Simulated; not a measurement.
The system is LuN.

```xyz
2
Lattice="0.0000 2.3830 2.3830 2.3830 0.0000 2.3830 2.3830 2.3830 0.0000" Properties=species:S:1:pos:R:3 pbc="T T T"
Lu    0.0000    0.0000    0.0000
N     2.3830    2.3830    2.3830
```

```yaml
Program: an electronic-structure code
Task: relaxation of cell and atoms
Functional: PBEsol0
Potentials_or_basis: built-in PAW
Cutoff: "420 eV (not typed: the program's choice for these potentials)"
k_mesh: 5 × 5 × 5
Occupations: fermi-dirac, width 0.05 eV
Spin: no spin polarisation
```

At the start: volume 13.53 Å³/atom.

Question: How do energy, volume and symmetry change on relaxing?

Answer: It ends after 7 steps and the volume is 13.16 Å³/atom (-2.7 %); space group Fm-3m (No. 225, to 0.05 Å).

The path:
| step | energy change (eV) | largest force (eV/Å) | volume (Å³) |
| --- | --- | --- | --- |
| 1 | 0.0000 | 0.0000 | 27.06 |
| 2 | -0.0065 | 0.0000 | 25.75 |
| 3 | -0.0135 | 0.0000 | 26.36 |
| 4 | -0.0136 | 0.0000 | 26.33 |
| 5 | -0.0123 | 0.0000 | 26.33 |
| 6 | -0.0123 | 0.0000 | 26.33 |
| 7 | -0.0123 | 0.0000 | 26.33 |

Final structure:
```yaml
crystal:
  lattice:
    - [0.00000, 2.36111, 2.36111]
    - [2.36111, 0.00000, 2.36111]
    - [2.36111, 2.36111, 0.00000]
  atoms:
    - { symbol: Lu, position: [0.00000, 0.00000, 0.00000] }
    - { symbol: N, position: [0.50000, 0.50000, 0.50000] }
```

Caveat: the k mesh is coarse (spacing up to 0.46 Å⁻¹), so the values aren't converged, least of all with exact exchange; the plane-wave basis is chosen anew once the cell has moved, so the energies of steps on either side of that aren't comparable; the pressure holds a Pulay correction of +0.4 GPa for the finite cutoff; the PAW data sets come from PBE, with cores solved anew for the run's functional, which leaves a small shift of forces and pressure.

A run of the PBEsol0 cell relaxation behind this (2 atoms in its input) took 76 s of wall time on 2 threads of Arm Neoverse V1, with a peak memory of 0.67 GiB. Command: `dft run input.yaml --threads 2 --pin off --max-ram 5632MiB --backend cpu --events-out ev --progress --plain --runs-dir out`. The host was shared, and the program was a development build.
